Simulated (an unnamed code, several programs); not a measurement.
A 4-atom cell of CuI started from a crystallographic database, relaxed with PBE in the unnamed code (plane waves, PAW): it is hexagonal, P6_3mc (No. 186); conventional cell a = 4.288 Å, c = 7.056 Å, 28.09 Å³ an atom. Around Cu lie 4 I at 2.63 Å; around I lie 4 Cu at 2.63 Å. The cell was then scaled with its shape and fractional coordinates held, which makes it stiffer than a relaxed compression. The values are computed, spin-unpolarised, and not measurements.

```tsv
V (Å³/atom)	E (meV/atom)
26.408	13.93
27.251	3.27
28.093	0.00
29.779	10.80
```

**Question.** Pass a cubic E = c₀ + c₁u + c₂u² + c₃u³, with u = V − 27.883 Å³, through these points.

**Answer.** c₀ = 0.19, c₁ = -1.853, c₂ = 4.564, c₃ = -0.3351 (meV and Å³).

**Question.** Where is the minimum, and what bulk modulus follows?

**Answer.** dE/du = 0 at u = +0.208, so V₀ = 28.09 Å³. B = V₀ d²E/dV² = 28.09 × (2c₂ + 6c₃u) = 28.09 × 8.710 = 245 meV/Å³, and 1 meV/Å³ is 0.16022 GPa: 39 GPa. A third-order Birch-Murnaghan fit to all five points gives 28.10 Å³ and 39 GPa.

**Question.** Predict the energy and the pressure at the withheld volume, 28.936 Å³.

**Answer.** With u = +1.053: E ≈ 2.91 meV and P = −dE/dV ≈ -1.06 GPa. The run gives 2.85 meV and, from its stress, -1.06 GPa.

Time and hardware: 5 of the runs behind this (PBE single point; inputs of 4 atoms) took 2.1 to 2.7 s of wall time each (median 2.2 s), on 2 threads of Intel Xeon 6975P-C (Granite Rapids). Launch command: `dft run input.yaml --threads 2 --pin off --max-ram 2764MiB --backend cpu --events-out ev --progress --plain --runs-dir out`. The hosts were shared with other jobs. The unnamed code was a development build.
